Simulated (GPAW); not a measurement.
# ZrPbO3 (Pm-3m) in GPAW: convergence with smearing width (eV)

Aim: find how far smearing width (eV) must go before the results for ZrPbO3 settle, at RPBE. This setting moves, with any that are tied to it; all else stays.

All numbers are computed with GPAW 26.7.0; they aren't measurements. Logs are shortened: lines on timing, memory, paths and dates and some standing lists are left out, and cuts for length are marked. The log counts tension as positive stress, the text compression.

## 1. The crystal as given

Symmetry: Pm-3m, No. 221, cubic system. The conventional cell has a = 4.209 Å, b = 4.209 Å, c = 4.209 Å, α = 90.00°, β = 90.00°, γ = 90.00°. Pb (site symmetry m-3m) has 12 O at 2.98 Å as nearest neighbours. Zr (site symmetry m-3m) has 6 O at 2.10 Å as nearest neighbours. Around O (site symmetry 4/mmm) lie 2 Zr at 2.10 Å.

The cell is a database's computed one.

## 2. With smearing width (eV) 0.5

The input, run.py:

```python
from ase.dft.bandgap import bandgap
from ase.io import read, write
from ase.units import GPa
from gpaw import GPAW, PW

atoms = read('ZrPbO3.xyz')

calc = GPAW(mode=PW(800),
            xc='RPBE',
            kpts={'size': (5, 5, 5), 'gamma': True},
            occupations={'name': 'fermi-dirac', 'width': 0.5},
            nbands=38,
            convergence={'density': 1e-05, 'energy': 1e-05},
            maxiter=100,
            txt='gpaw.txt')
atoms.calc = calc
energy = atoms.get_potential_energy()
forces = atoms.get_forces()
stress = atoms.get_stress()
calc.write('gs.gpw')
write('result.traj', atoms)
print(f'Energy: {energy:.6f} eV')
print('Forces (eV/A):')
print(forces.round(4))
print('Stress (GPa):', (stress / GPa).round(3))
print('Fermi level:', round(calc.get_fermi_level(), 4), 'eV')
print(f'Gap: {bandgap(calc)[0]:.4f} eV, direct: {bandgap(calc, direct=True)[0]:.4f} eV')
```

The input, ZrPbO3.xyz:

```xyz
5
Lattice="4.2089330000 0.0000000000 0.0000000000 0.0000000000 4.2089330000 0.0000000000 0.0000000000 0.0000000000 4.2089330000" Properties=species:S:1:pos:R:3 pbc="T T T"
Pb     2.1044665000      2.1044665000      2.1044665000
Zr     0.0000000000      0.0000000000      0.0000000000
O      0.0000000000      2.1044665000      0.0000000000
O      0.0000000000      0.0000000000      2.1044665000
O      2.1044665000      0.0000000000      0.0000000000
```

Potentials or basis: the program's PAW data sets (release 1.2.1) made for this functional, pw.

Command:

```bash
$ OMP_NUM_THREADS=1 python run.py
```

It took 31 s on 1 thread of Arm Neoverse V1, shared host; peak memory 0.21 GiB.

What came out:

| Property | Result |
| --- | --- |
| Free energy | -37.1438 eV |
| Pressure | 0.9 GPa |
| Band gap on the k mesh | 2.90 eV, indirect (least direct gap 3.14 eV) |

## 3. With smearing width (eV) 0.3

run.py, as its differences from that of step 2:

```diff
@@ -10,3 +10,3 @@
             kpts={'size': (5, 5, 5), 'gamma': True},
-            occupations={'name': 'fermi-dirac', 'width': 0.5},
+            occupations={'name': 'fermi-dirac', 'width': 0.3},
             nbands=38,
```

ZrPbO3.xyz is that of step 2.

Potentials or basis: the program's PAW data sets (release 1.2.1) made for this functional, pw.

Command:

```bash
$ OMP_NUM_THREADS=1 python run.py
```

Wall time 31 s (1 thread of Arm Neoverse V1, shared host); peak memory 0.21 GiB.

What came out:

```yaml
Free_energy: -37.0717 eV
Pressure: 0.3 GPa
Band_gap_on_the_k_mesh: 2.85 eV, indirect (least direct gap 3.10 eV)
```

## 4. With smearing width (eV) 0.2

run.py, as its differences from that of step 3:

```diff
@@ -10,3 +10,3 @@
             kpts={'size': (5, 5, 5), 'gamma': True},
-            occupations={'name': 'fermi-dirac', 'width': 0.3},
+            occupations={'name': 'fermi-dirac', 'width': 0.2},
             nbands=38,
```

ZrPbO3.xyz is that of step 3.

Command:

```bash
$ OMP_NUM_THREADS=1 python run.py
```

Run time: 31 s. Hardware: 1 thread of Arm Neoverse V1, shared host; peak memory 0.21 GiB.

The run converged. Its results:

```
Free energy            : -37.0681 eV
Pressure               : 0.3 GPa
Band gap on the k mesh : 2.84 eV, indirect (least direct gap 3.10 eV)
```

## 5. With smearing width (eV) 0.15

run.py, as its differences from that of step 4:

```diff
@@ -10,3 +10,3 @@
             kpts={'size': (5, 5, 5), 'gamma': True},
-            occupations={'name': 'fermi-dirac', 'width': 0.2},
+            occupations={'name': 'fermi-dirac', 'width': 0.15},
             nbands=38,
```

ZrPbO3.xyz is that of step 4.

Command:

```bash
$ OMP_NUM_THREADS=1 python run.py
```

Wall time 31 s (1 thread of Arm Neoverse V1, shared host); peak memory 0.21 GiB.

It converged, with:

```
Free energy            : -37.0680 eV
Pressure               : 0.3 GPa
Band gap on the k mesh : 2.84 eV, indirect (least direct gap 3.10 eV)
```

## 6. With smearing width (eV) 0.1

run.py, as its differences from that of step 5:

```diff
@@ -10,3 +10,3 @@
             kpts={'size': (5, 5, 5), 'gamma': True},
-            occupations={'name': 'fermi-dirac', 'width': 0.15},
+            occupations={'name': 'fermi-dirac', 'width': 0.1},
             nbands=38,
```

ZrPbO3.xyz is that of step 5.

Potentials or basis: the program's PAW data sets (release 1.2.1) made for this functional, pw.

Command:

```bash
$ OMP_NUM_THREADS=1 python run.py
```

Run time: 31 s. Hardware: 1 thread of Arm Neoverse V1, shared host; peak memory 0.21 GiB.

Results (log left out):

* Free energy: -37.0680 eV
* Pressure: 0.3 GPa
* Band gap on the k mesh: 2.84 eV, indirect (least direct gap 3.10 eV)

## 7. With smearing width (eV) 0.05

run.py, as its differences from that of step 6:

```diff
@@ -10,3 +10,3 @@
             kpts={'size': (5, 5, 5), 'gamma': True},
-            occupations={'name': 'fermi-dirac', 'width': 0.1},
+            occupations={'name': 'fermi-dirac', 'width': 0.05},
             nbands=38,
```

ZrPbO3.xyz is that of step 6.

Command:

```bash
$ OMP_NUM_THREADS=1 python run.py
```

Wall time 31 s (1 thread of Arm Neoverse V1, shared host); peak memory 0.21 GiB.

The run converged. Its results:

* Free energy: -37.0680 eV
* Pressure: 0.3 GPa
* Band gap on the k mesh: 2.84 eV, indirect (least direct gap 3.10 eV)

## 8. With smearing width (eV) 0.025

run.py, as its differences from that of step 7:

```diff
@@ -10,3 +10,3 @@
             kpts={'size': (5, 5, 5), 'gamma': True},
-            occupations={'name': 'fermi-dirac', 'width': 0.05},
+            occupations={'name': 'fermi-dirac', 'width': 0.025},
             nbands=38,
```

ZrPbO3.xyz is that of step 7.

Command:

```bash
$ OMP_NUM_THREADS=1 python run.py
```

Wall time 31 s (1 thread of Arm Neoverse V1, shared host); peak memory 0.21 GiB.

It converged, with:

* Free energy: -37.0680 eV
* Pressure: 0.3 GPa
* Band gap on the k mesh: 2.84 eV, indirect (least direct gap 3.10 eV)

## 9. With smearing width (eV) 0.01

run.py, as its differences from that of step 8:

```diff
@@ -10,3 +10,3 @@
             kpts={'size': (5, 5, 5), 'gamma': True},
-            occupations={'name': 'fermi-dirac', 'width': 0.025},
+            occupations={'name': 'fermi-dirac', 'width': 0.01},
             nbands=38,
```

ZrPbO3.xyz is that of step 8.

Potentials or basis: the program's PAW data sets (release 1.2.1) made for this functional, pw.

Command:

```bash
$ OMP_NUM_THREADS=1 python run.py
```

gpaw.txt:

```text
__  _  _
 | _ |_)|_||  |
 |__||  | ||/\| - 26.7.0

Input parameters:
  mode=PW(ecut=800.0),
  convergence={'density': 1e-05, 'energy': 1e-05},
  kpts=MonkhorstPack(size=(5, 5, 5), gamma=True),
  maxiter=100,
  nbands=38,
  occupations=Occupations(name='fermi-dirac', width=0.01),
  xc=XC(name='RPBE')

Diagonalizing LCAO Hamiltonian
Converting LCAO to pw mode
    .---------.
   /|         |
  / |         |
 *  |         |
 |  |  Pb     |
 |  .---------.
 O /         /
 |/         /
 Zr---O----*

Atoms  # Å, Bohr magnetons
|   | symbol |        x |        y |        z |    initial magnetic moments |
|---|--------|----------|----------|----------|-----------------------------|
| 0 |     Pb | 2.104467 | 2.104467 | 2.104467 | ( 0.0000,  0.0000,  0.0000) |
| 1 |     Zr | 0.000000 | 0.000000 | 0.000000 | ( 0.0000,  0.0000,  0.0000) |
| 2 |      O | 0.000000 | 2.104467 | 0.000000 | ( 0.0000,  0.0000,  0.0000) |
| 3 |      O | 0.000000 | 0.000000 | 2.104467 | ( 0.0000,  0.0000,  0.0000) |
| 4 |      O | 2.104467 | 0.000000 | 0.000000 | ( 0.0000,  0.0000,  0.0000) |

Unit cell  # Å
| periodic |        x |        y |        z |  lengths |    angles |
|----------|----------|----------|----------|----------|-----------|
|      yes | 4.208933 | 0.000000 | 0.000000 | 4.208933 | 90.000000 |
|      yes | 0.000000 | 4.208933 | 0.000000 | 4.208933 | 90.000000 |
|      yes | 0.000000 | 0.000000 | 4.208933 | 4.208933 | 90.000000 |

Number of symmetries: 48
Symmetry operations  # r_c * U_cc + t_c -> r_c
|    | kind |            matrix            |
|----|------|------------------------------|
|  0 |  E   |  1, 0, 0,  0, 1, 0,  0, 0, 1 |
|  1 |  σ   |  1, 0, 0,  0, 1, 0,  0, 0,-1 |
|  2 |  σ   |  1, 0, 0,  0, 0, 1,  0, 1, 0 |
|  3 |  C4  |  1, 0, 0,  0, 0, 1,  0,-1, 0 |
|  4 |  C4  |  1, 0, 0,  0, 0,-1,  0, 1, 0 |
|  5 |  σ   |  1, 0, 0,  0, 0,-1,  0,-1, 0 |
|  6 |  σ   |  1, 0, 0,  0,-1, 0,  0, 0, 1 |
|  7 |  C2  |  1, 0, 0,  0,-1, 0,  0, 0,-1 |
|  8 |  σ   |  0, 1, 0,  1, 0, 0,  0, 0, 1 |
|  9 |  C2  |  0, 1, 0,  1, 0, 0,  0, 0,-1 |
| 10 |  C3  |  0, 1, 0,  0, 0, 1,  1, 0, 0 |
| 11 |  S6  |  0, 1, 0,  0, 0, 1, -1, 0, 0 |
| 12 |  S6  |  0, 1, 0,  0, 0,-1,  1, 0, 0 |
| 13 |  C3  |  0, 1, 0,  0, 0,-1, -1, 0, 0 |
| 14 |  C4  |  0, 1, 0, -1, 0, 0,  0, 0, 1 |
| 15 |  S4  |  0, 1, 0, -1, 0, 0,  0, 0,-1 |
| 16 |  C3  |  0, 0, 1,  1, 0, 0,  0, 1, 0 |
| 17 |  S6  |  0, 0, 1,  1, 0, 0,  0,-1, 0 |
| 18 |  σ   |  0, 0, 1,  0, 1, 0,  1, 0, 0 |
| 19 |  C4  |  0, 0, 1,  0, 1, 0, -1, 0, 0 |
| 20 |  C2  |  0, 0, 1,  0,-1, 0,  1, 0, 0 |
| 21 |  S4  |  0, 0, 1,  0,-1, 0, -1, 0, 0 |
| 22 |  S6  |  0, 0, 1, -1, 0, 0,  0, 1, 0 |
| 23 |  C3  |  0, 0, 1, -1, 0, 0,  0,-1, 0 |
| 24 |  S6  |  0, 0,-1,  1, 0, 0,  0, 1, 0 |
| 25 |  C3  |  0, 0,-1,  1, 0, 0,  0,-1, 0 |
| 26 |  C4  |  0, 0,-1,  0, 1, 0,  1, 0, 0 |
| 27 |  σ   |  0, 0,-1,  0, 1, 0, -1, 0, 0 |
| 28 |  S4  |  0, 0,-1,  0,-1, 0,  1, 0, 0 |
| 29 |  C2  |  0, 0,-1,  0,-1, 0, -1, 0, 0 |
| 30 |  C3  |  0, 0,-1, -1, 0, 0,  0, 1, 0 |
| 31 |  S6  |  0, 0,-1, -1, 0, 0,  0,-1, 0 |
| 32 |  C4  |  0,-1, 0,  1, 0, 0,  0, 0, 1 |
| 33 |  S4  |  0,-1, 0,  1, 0, 0,  0, 0,-1 |
| 34 |  S6  |  0,-1, 0,  0, 0, 1,  1, 0, 0 |
| 35 |  C3  |  0,-1, 0,  0, 0, 1, -1, 0, 0 |
| 36 |  C3  |  0,-1, 0,  0, 0,-1,  1, 0, 0 |
| 37 |  S6  |  0,-1, 0,  0, 0,-1, -1, 0, 0 |
| 38 |  σ   |  0,-1, 0, -1, 0, 0,  0, 0, 1 |
| 39 |  C2  |  0,-1, 0, -1, 0, 0,  0, 0,-1 |
| 40 |  σ   | -1, 0, 0,  0, 1, 0,  0, 0, 1 |
| 41 |  C2  | -1, 0, 0,  0, 1, 0,  0, 0,-1 |
| 42 |  C2  | -1, 0, 0,  0, 0, 1,  0, 1, 0 |
| 43 |  S4  | -1, 0, 0,  0, 0, 1,  0,-1, 0 |
| 44 |  S4  | -1, 0, 0,  0, 0,-1,  0, 1, 0 |
| 45 |  C2  | -1, 0, 0,  0, 0,-1,  0,-1, 0 |
| 46 |  C2  | -1, 0, 0,  0,-1, 0,  0, 0, 1 |
[... 94 lines left out ...]

    Using partial waves for Zr as LCAO basis

  O:
    name:    Oxygen
    Z:       8.0
    valence: 6
    core:    2
    charge:  0.0  # [|e|]
    compensation charges:
      type: gauss
      rc: 0.21  # [Å]
      lmax: 2
    cutoffs:
      filter: 1.17  # [Å]
      core: 0.83  # [Å]
    projectors
    | kind |    occ | energy [eV] | rcut [Å] |
    |------|--------|-------------|----------|
    |   2s |  2.000 |     -24.041 |    0.688 |
    |   2p |  4.000 |      -8.984 |    0.598 |
    |    s |        |       3.170 |    0.688 |
    |    p |        |      18.228 |    0.598 |
    |    d |        |       0.000 |    0.619 |

    Using partial waves for O as LCAO basis

Reference energy: -671319.761484  # eV

eigensolver:
  PPCG
  Converge bands: occupied
  niter=2

density mixing:
  MSR1-Mixer
  Pratt-step length: 0.05
  Maximum mixing coefficient: 0.75
  Old densities: 10
  SVD Regularization: 0.005
  Good broyden scale: 1.0
  Trust region scale: 1.0
  Backstep threshold: 4.0
  History deletion threshold: 6.0
  Fourier metric: weight=20.0, sigma=0.015

occupation numbers:
  Fermi-Dirac:
    width: 0.0100  # eV

poisson solver:
  ecut: 6400.0  # eV

xc functional:
  name: RPBE with 2 nearest neighbor stencil

convergence criteria:
- Maximum integral of absolute [dens]ity change: 1e-05 electrons / valence electron
- Maximum [total energy] change in last 3 cyles: 1e-05 eV / valence electron
- Maximum integral of absolute [eigenst]ate change: 4e-08 eV^2 / valence electron
maximum number of iterations: 100

SCF iterations
|iter     | |      energy | eigst |  dens |
|---------|-|-------------|-------|-------|
|iter:   1| |  -43.874338 | +0.30 |       |
|iter:   2| |  -41.885841 | -1.24 | -0.85 |
|iter:   3| |  -37.116847 | -0.60 | -0.91 |
|iter:   4| |  -37.065604 | -2.21 | -1.46 |
|iter:   5| |  -37.065232 | -2.78 | -1.68 |
|iter:   6| |  -37.067522 | -4.05 | -2.38 |
|iter:   7| |  -37.067991 | -4.80 | -2.82 |
|iter:   8| |  -37.067992 | -6.17 | -3.73 |
|iter:   9| |  -37.067994c| -7.08 | -4.19 |
|iter:  10| |  -37.067994c| -7.59c| -4.94 |
|iter:  11| |  -37.067994c| -8.18c| -5.62c|

Converged in 11 steps
Energy contributions relative to reference atoms: (reference = -671319.761484)

Energy contributions:
  Kinetic:          44.432304
  Coulomb:         -50.527135
  Zero:              0.791098
  External:          0.000000
  Xc:              -31.764261
  Entropy:          -0.000000
  Spinorbit:         0.000000
  ----------------------------
  Free energy:     -37.067994
  Extrapolated:    -37.067994

dipole moment: (-39.016724, -39.016724, -39.016724)  # |e|*Ang

Fermi level: 6.352
Eigenvalues  # (at kpt = [0.000, 0.000, 0.000])
| band index |      eig [eV] | occ [0-2] |
|------------|---------------|-----------|
|          0 |       -41.322 |     2.000 |
|        ... |               |           |
|         14 |         3.532 |     2.000 |
|         15 |         3.532 |     2.000 |
|         16 |         5.014 |     2.000 |
|         17 |         5.014 |     2.000 |
|         18 |         5.014 |     2.000 |
|         19 |         5.487 |     2.000 |
[... 8 lines left out ...]
|         28 |        13.056 |     0.000 |
|         29 |        13.056 |     0.000 |
|        ... |               |           |
|         37 |        23.523 |     0.000 |

Gap: 2.842 eV
Transition (v -> c):
  (s=0, k=9, n=21, [0.40, 0.40, 0.40]) -> (s=0, k=4, n=22, [0.40, 0.00, 0.00])
Direct/indirect transitions are different
Direct gap: 3.098 eV
Transition at: (s=0, k=4, n=21, [0.40, 0.00, 0.00])

Forces  # eV/Ang
|        x |        y |        z |
|----------|----------|----------|
|  0.00000 | -0.00000 |  0.00000 |  # Pb   0
| -0.00000 | -0.00000 | -0.00000 |  # Zr   1
|  0.00000 | -0.00000 | -0.00000 |  # O    2
|  0.00000 | -0.00000 |  0.00000 |  # O    3
| -0.00000 |  0.00000 |  0.00000 |  # O    4

Stress tensor  # eV/Ang^3
|         x |         y |         z |
|-----------|-----------|-----------|
| -0.001839 |  0.000000 |  0.000000 |
|  0.000000 | -0.001839 |  0.000000 |
|  0.000000 |  0.000000 | -0.001839 |

# Writing to gs.gpw (mode='')
```

Run time: 31 s. Hardware: 1 thread of Arm Neoverse V1, shared host; peak memory 0.21 GiB.

Results:

| Property | Result |
| --- | --- |
| Free energy | -37.0680 eV |
| Pressure | 0.3 GPa |
| Band gap on the k mesh | 2.84 eV, indirect (least direct gap 3.10 eV) |

## 10. Result

```
smearing width (eV)  energy less the tightest run, at zero smearing (meV/atom)  pressure (GPa)  gap on the mesh (eV)  SCF cycles  CPU time (s)  peak memory (GiB)
                0.5                                                      23.04            0.93                 2.897          11            31               0.21
                0.3                                                       1.82            0.34                 2.847          11            31               0.21
                0.2                                                       0.10            0.30                 2.842          11            31               0.21
               0.15                                                       0.01            0.29                 2.842          11            31               0.21
                0.1                                                       0.00            0.29                 2.842          11            31               0.21
               0.05                                                       0.00            0.29                 2.842          11            31               0.21
              0.025                                                       0.00            0.29                 2.842          11            31               0.21
               0.01                                                       0.00            0.29                 2.842          11            31               0.21
```

Against the tightest run, the energy stays within 1 meV/atom from 0.2 on; the pressure stays within 0.1 GPa from 0.3 on; the gap on the mesh stays within 0.01 eV from 0.3 on. The tightest run that finished is the yardstick and may itself not be fully converged.

Caveats: spin-orbit coupling is left out, which as a rule narrows the gap of such compounds by several tenths of an eV; an odd mesh through Γ misses points on the zone boundary, where band edges often lie.
